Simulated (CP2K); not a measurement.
Runs of CP2K 2026.2 on Cu3N. Symmetry: Pm-3m, No. 221, cubic system. The conventional cell has a = 3.807 Å, b = 3.807 Å, c = 3.807 Å, α = 90.00°, β = 90.00°, γ = 90.00°. Cu (site symmetry 4/mmm) has 2 N at 1.90 Å as nearest neighbours. N (site symmetry m-3m) is surrounded by 6 Cu at 1.90 Å. 

```csv
task,level,potentials or basis,smearing,EPS_DEFAULT,NGRIDS,points a segment of the path (NPOINTS),bands added on the path,CUTOFF of the grids,pressure (GPa)
band structure,PBE,"POTENTIAL_UZH Cu GTH-PBE-q11, N GTH-PBE-q5; TZVP-MOLOPT-PBE-GTH basis",fermi-dirac 0.0259 eV,1.0E-9,5,8,4,450 Ry,3.6
band structure,r2SCAN,"POTENTIAL_UZH Cu GTH-SCAN-q11, N GTH-SCAN-q5; TZVP-MOLOPT-SCAN-GTH basis",fermi-dirac 0.05 eV,1.0E-10,4,6,2,675 Ry,-1.6
band structure,LDA,"GTH_POTENTIALS Cu GTH-PADE-q11, N GTH-PADE-q5; TZVP-MOLOPT-PBE-GTH basis",fermi-dirac 0.1 eV,1.0E-9,5,8,2,450 Ry,-6.4
band structure,PBEsol,"POTENTIAL_UZH Cu GTH-PBE-q11, N GTH-PBE-q5; TZVP-MOLOPT-PBE-GTH basis",fermi-dirac 0.01 eV,1.0E-10,5,10,6,450 Ry,(a)
```

Alike in all rows: no spin polarisation; cell as given; k mesh 7 × 7 × 7.

Task: Fill in the values left out.

Result: (a) -2.0.

Caveats: the basis of atomic orbitals isn't converged, which shifts pressures, moduli and gaps; the potentials were made for another functional, which shifts forces and pressure (some runs).

Wall-clock times with 4 atoms in the input: PBE band structure, 63 s; LDA band structure, 71 s; PBEsol band structure, 78 s; r2SCAN band structure, 2.6 min. They ran on 2 threads of Intel Xeon 6975P-C (Granite Rapids). Launch command: `OMP_NUM_THREADS=2 cp2k.psmp -i cu3n_bands.inp -o cu3n_bands.out`. The times give a sense of scale, and aren't a controlled comparison. The hosts were shared with other jobs, which can slow a run.
